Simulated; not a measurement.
## Ga2AsP: the effect of functional

Crystal: Ga2AsP.

```
As Ga P
1.0
     1.96511    1.13456    6.41726
    -1.96511    1.13456    6.41726
     0.00000   -2.26911    6.41726
As Ga P
1 2 1
Direct
  0.87507 0.87507 0.87507
  0.49751 0.49751 0.49751
  0.00244 0.00244 0.00244
  0.37498 0.37498 0.37498
```

The cell comes from a database or a generator and needn't be the stable form of this composition.

Alike in all runs:

| Property | Result |
| --- | --- |
| Program | unnamed code |
| Task | band structure |
| Potentials or basis | all-electron LAPW, scalar-relativistic |
| Cutoff | 299 eV (chosen from the basis error) |
| Basis error allowed | 0.002 eV/atom |
| k mesh | 8 × 8 × 8 |
| Occupations | fermi-dirac, width 0.05 eV |
| Spin | no spin polarisation |

Task: One run gave: gap on the mesh 1.46 eV; pressure 0.1 GPa; largest force 0.02 eV/Å. Which functional did it use?
A. r2SCAN
B. PBEsol
C. LDA
D. PBE

Result: A.

```csv
functional,gap on the mesh (eV),pressure (GPa),largest force (eV/Å)
PBE,1.00,2.7,0.04
LDA,0.79,-2.5,0.01
PBEsol,0.93,-0.4,0.02
r2SCAN,1.46,0.1,0.02
```

Wall times with 4 atoms in the input: LDA band structure, 58 s; PBEsol band structure, 62 s; r2SCAN band structure, 70 s; PBE band structure, 71 s. They ran on 2 threads of Intel Xeon Platinum 8259CL (Skylake/Cascade Lake). Each time covers all that its run computed. The hosts were shared, so the times are rough. The program was a development build.
